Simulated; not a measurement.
A (001) slab of NbPS (Immm (No. 71)), 10 planes, outer planes S (top) and Nb (bottom), with 12 atoms (Nb4P4S4) in a surface cell of A = 16.369 Å², as cut from the bulk:

```yaml
crystal:
  lattice:
    - [3.46132, 0.00000, 0.00000]
    - [0.00000, 4.72902, 0.00000]
    - [0.00000, 0.00000, 25.92531]
  atoms:
    - { symbol: Nb, position: [0.50000, 0.00000, 0.28929] }
    - { symbol: P, position: [0.00000, 0.73791, 0.34655] }
    - { symbol: P, position: [0.00000, 0.26209, 0.34655] }
    - { symbol: Nb, position: [0.50000, 0.00000, 0.40382] }
    - { symbol: S, position: [0.50000, 0.50000, 0.44509] }
    - { symbol: S, position: [0.00000, 0.00000, 0.47936] }
    - { symbol: Nb, position: [0.00000, 0.50000, 0.52064] }
    - { symbol: P, position: [0.50000, 0.23791, 0.57790] }
    - { symbol: P, position: [0.50000, 0.76209, 0.57790] }
    - { symbol: Nb, position: [0.00000, 0.50000, 0.63516] }
    - { symbol: S, position: [0.00000, 0.00000, 0.67643] }
    - { symbol: S, position: [0.50000, 0.50000, 0.71071] }
```

The calculation used DFT PBE, scalar-relativistic, plane waves, PAW. Settings: cutoff 420 eV, Γ-centred mesh 10×7×1 on the computed 12-atom cell, Gaussian smearing of 0.10 eV; no spin polarisation. A dipole correction removes the field between periodic images along c.

Against the same 12 atoms in the bulk, the slab as cut lies 4.837 eV higher and the relaxed slab 4.218 eV higher.

**Question.** Work out the surface energy before and after relaxation.

**Answer.** The slab has two faces, so γ = (E_slab − N·E_bulk)/(2A), the mean of both. As cut: 4.837/(2 × 16.369) = 0.1477 eV/Å², and 1 eV/Å² = 16.02 J/m², so γ = 2.37 J/m². Relaxed: 4.218/(2 × 16.369) = 0.1288 eV/Å² = 2.06 J/m². Relaxation recovers 13 % of the cost of cutting.

**Question.** What is the ideal work of this cut, per area?

**Answer.** Griffith's ideal work is 2γ: 4.73 J/m² if the new faces stay rigid, 4.13 J/m² if they relax. Other cuts parallel to this plane can cost less. One thickness was run, 10 planes, so γ can still shift with it.

Wall time of the runs, where recorded: PBE single point (2 runs, 6 to 12 atoms), 16 to 70 s each; PBE cell relaxation (6 atoms), 3 min; PBE relaxation (12 atoms), 7.1 min. They ran on one thread of Intel Xeon 6975P-C (Granite Rapids), where recorded. Each time covers all that its run computed. Some hosts were shared, and the program was a development build.
